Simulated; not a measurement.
CuPt:

```
Pt Cu
1.0
     1.36230    0.78652    4.24445
    -1.36230    0.78652    4.24445
     0.00000   -1.57305    4.24445
Pt Cu
1 1
Direct
  0.50000 0.50000 0.50000
  0.00000 0.00000 0.00000
```

The cell comes from a database or a generator and needn't be the stable form of this composition.

Base run:

| Quantity | Value |
| --- | --- |
| Program | unnamed code |
| Functional | PBEsol |
| Potentials or basis | all-electron LAPW, scalar-relativistic |
| Cutoff | 288 eV (chosen from the basis error) |
| Basis error allowed | 0.001 eV/atom |
| k mesh | 11 × 11 × 11 |
| Occupations | fermi-dirac, width 0.05 eV |
| Spin | no spin polarisation |

Its results: pressure -3.9 GPa.

Q: The run is repeated on the same cell with these changes: functional from PBEsol to LDA. What comes out?

A: Pressure -9.6 GPa.

LDA binds more tightly than PBEsol, so the same cell stands under less pressure.

Wall times with 2 atoms in the input: LDA band structure, 62 s; PBEsol band structure, 84 s. They ran on one thread of Intel Xeon at 2.7 GHz. Each time covers all that its run computed. The hosts were shared, and the program was a development build.
